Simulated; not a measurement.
NaYbS2 under changes of volume

One of the cells (21.677 Å³/atom); the others are scaled copies at fixed shape and fractional positions:

```xyz
4
Lattice="1.9506 1.1262 6.5787 -1.9506 1.1262 6.5787 0.0000 -2.2524 6.5787" Properties=species:S:1:pos:R:3 pbc="T T T"
Yb    0.0000    0.0000    0.0000
S     0.0000    0.0000   14.6593
S     0.0000    0.0000    5.0767
Na    0.0000    0.0000    9.8680
```

```yaml
Program: an electronic-structure code
Functional: PBE
Potentials_or_basis: built-in PAW
Cutoff: "420 eV (not typed: the program's choice for these potentials)"
k_mesh: 8 × 8 × 8
Occupations: fermi-dirac, width 0.05 eV
Spin: collinear spin, ferromagnetic start
Starting_moments: "[1.0, 0.0, 0.0, 0.0] μB"
```

```csv
volume (Å³/atom),energy over the lowest point (meV/atom),pressure (GPa),largest force (eV/Å)
20.377,34.41,6.1,0.324
20.810,20.21,4.5,0.210
21.244,10.04,3.1,0.104
21.677,?,?,?
22.111,0.28,0.7,0.084
22.544,0.00,-0.4,0.169
22.978,2.40,-1.3,0.246
```

Problem. What does the run at 21.677 Å³/atom give?

Solution. Energy over the lowest point 3.52 meV/atom; pressure 1.8 GPa; largest force 0.006 eV/Å.

Worked out: A Birch-Murnaghan fit of order 3 (a polynomial in V^(-2/3)) to the other rows has its minimum at 22.37 Å³/atom with B0 = V·E''(V) = 53 GPa and B' = 4.3 at fixed shape and positions, which overstates the stiffness. It gives 3.52 meV/atom at 21.677 Å³/atom, against the run's 3.52, and -dE/dV = 1.8 GPa, against 1.8.

Energies are extrapolated to zero smearing.

Caveats: without U or exact exchange the f levels are misplaced, which can close gaps and shift moments and volumes.

Timing: 7 timed runs behind this (PBE single point; inputs of 4 atoms) needed 30 to 49 s of wall time each (median 43 s), on one thread of Intel Xeon at 2.3 GHz. Launch command: `dft run input.yaml --threads 1 --pin off --max-ram 3584MiB --backend cpu --events-out ev --progress --plain --runs-dir out`. The hosts were shared, and the program was a development build.
